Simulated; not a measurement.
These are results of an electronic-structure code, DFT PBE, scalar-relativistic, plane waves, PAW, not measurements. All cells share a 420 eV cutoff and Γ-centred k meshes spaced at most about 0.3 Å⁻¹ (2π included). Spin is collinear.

Each guess is relaxed in cell and atoms at zero pressure, on a coarse mesh first where it starts far from rest and then on a converged one. The steps can't lower the symmetry of the start, but it can rise. Energies are static (0 K, no zero-point motion).

Two unrelaxed guesses for RuF4:

Guess 1. (collinear spin from parallel moments)

```cif
data_structure
_symmetry_space_group_name_H-M 'P-6m2'
_symmetry_Int_Tables_number 187
_cell_length_a 3.2601
_cell_length_b 3.2601
_cell_length_c 6.5759
_cell_angle_alpha 90.000
_cell_angle_beta 90.000
_cell_angle_gamma 120.000
_cell_volume 60.53
loop_
_atom_site_label
_atom_site_type_symbol
_atom_site_symmetry_multiplicity
_atom_site_Wyckoff_symbol
_atom_site_fract_x
_atom_site_fract_y
_atom_site_fract_z
_atom_site_occupancy
Ru1 Ru 1 a 0.00000 0.00000 0.00000 1
F1 F 2 i 0.66667 0.33333 0.75875 1
F2 F 2 i 0.66667 0.33333 0.93143 1
```

Guess 2. (collinear spin from parallel moments)

```cif
data_structure
_symmetry_space_group_name_H-M 'Cmmm'
_symmetry_Int_Tables_number 65
_cell_length_a 6.2497
_cell_length_b 6.2497
_cell_length_c 2.8725
_cell_angle_alpha 90.000
_cell_angle_beta 90.000
_cell_angle_gamma 90.000
_cell_volume 112.20
loop_
_atom_site_label
_atom_site_type_symbol
_atom_site_symmetry_multiplicity
_atom_site_Wyckoff_symbol
_atom_site_fract_x
_atom_site_fract_y
_atom_site_fract_z
_atom_site_occupancy
Ru1 Ru 2 a 0.00000 0.00000 0.00000 1
F1 F 4 g 0.19500 0.50000 0.00000 1
F2 F 4 j 0.00000 0.80500 0.50000 1
```

Question: Do they relax into the same structure? If not, which is lower?

Answer: No. Guess 2 ends lower, by 1.19 eV/atom. Guess 1: P-6m2 at 12.1 Å³/atom → P-6m2 at 16.5 Å³/atom; Guess 2: Cmmm at 11.2 Å³/atom → Cmmm at 17.0 Å³/atom. Counting F atoms around Ru (those within 1.25 times the shortest such distance or 1.15 times the sum of covalent radii, 1.27 where that leaves under three; a plus sign parts nearer from farther groups), the end of guess 1 has Ru 6 and the end of guess 2 has Ru 2+4. The end of guess 1 holds F–F pairs (shortest 1.42 Å); in the end of guess 2 the shortest F–F distance is 2.52 Å. End of guess 1. Conventional cell: a = 3.125 Å, c = 9.749 Å. Ru is surrounded by 6 F at 2.26 Å; F on its first site is surrounded by 1 F at 1.42 Å; F on its second site has 3 Ru at 2.26 Å. End of guess 2. Conventional cell: a = 6.724 Å, b = 8.029 Å, c = 3.152 Å. Ru is surrounded by 2 F at 1.85 Å and 4 F at 2.02 Å; F on a site of symmetry 2mm is surrounded by 2 Ru at 2.02 Å; F on a site of symmetry m2m is surrounded by 1 Ru at 1.85 Å.

Cells without such a test can be saddle points. Shaken at random and relaxed again, the end of guess 2 came back. Neither end is the lowest form computed: that has space group P2_1/c (No. 14), is reached from a Materials Project cell and lies 24 meV/atom below the better end. No dispersion correction is applied, so the spacing and binding between layers, chains or molecules are poorly described (Cmmm, P-6m2), and this can change margins and order among such cells. Another magnetic order may lie lower. Some structure types and database cells were kept out of the candidates from the start, so a known form may be missing.
